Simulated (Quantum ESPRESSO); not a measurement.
Input of a Quantum ESPRESSO 7.5 run:

File scf.in:

```
&CONTROL
  calculation = 'scf'
  prefix = 'pwscf'
  outdir = './tmp'
  pseudo_dir = './pseudo'
/
&SYSTEM
  ibrav = 0
  nat = 2
  ntyp = 2
  ecutwfc = 84
  nbnd = 20
  occupations = 'smearing'
  smearing = 'fd'
  degauss = 0.00367493
  force_symmorphic = .true.
/
&ELECTRONS
  conv_thr = 4d-10
  electron_maxstep = 120
  mixing_beta = 0.5
/
ATOMIC_SPECIES
Te   127.6000 Te.upf
Mg    24.3050 Mg.upf
CELL_PARAMETERS angstrom
   0.0000000000    2.9723952200    2.9723952200
   2.9723952200    0.0000000000    2.9723952200
   2.9723952200    2.9723952200    0.0000000000
ATOMIC_POSITIONS crystal
Te     0.5000000000    0.5000000000    0.5000000000
Mg     0.0000000000    0.0000000000    0.0000000000
K_POINTS automatic
8 8 8 0 0 0
```

Contents of nscf.in:

```
&CONTROL
  calculation = 'nscf'
  prefix = 'pwscf'
  outdir = './tmp'
  pseudo_dir = './pseudo'
/
&SYSTEM
  ibrav = 0
  nat = 2
  ntyp = 2
  ecutwfc = 84
  nbnd = 113
  occupations = 'fixed'
  force_symmorphic = .true.
/
&ELECTRONS
  conv_thr = 1d-08
  diago_full_acc = .true.
  diago_thr_init = 1d-06
/
ATOMIC_SPECIES
Te   127.6000 Te.upf
Mg    24.3050 Mg.upf
CELL_PARAMETERS angstrom
   0.0000000000    2.9723952200    2.9723952200
   2.9723952200    0.0000000000    2.9723952200
   2.9723952200    2.9723952200    0.0000000000
ATOMIC_POSITIONS crystal
Te     0.5000000000    0.5000000000    0.5000000000
Mg     0.0000000000    0.0000000000    0.0000000000
K_POINTS automatic
4 4 4 0 0 0
```

Potentials or basis: PseudoDojo 0.4.1 SR PBEsol standard.

Launch:

```sh
$ OMP_NUM_THREADS=1 pw.x -in scf.in > scf.out
$ OMP_NUM_THREADS=1 pw.x -in nscf.in > nscf.out
```

Task: Predict the band gap on the k mesh, mean-field level.

Result: 0.44 eV, indirect (least direct gap 2.11 eV).

Caveat: the k mesh is coarse (spacing up to 0.46 Å⁻¹), so the values aren't converged; spin-orbit coupling is left out, which moves the levels of the heavy elements. A k mesh can miss the band edges.

A run of the PBEsol single point behind this (2 atoms in its input) took 76 s on one thread of Arm Neoverse V1. The host was shared with other jobs, which can slow a run.
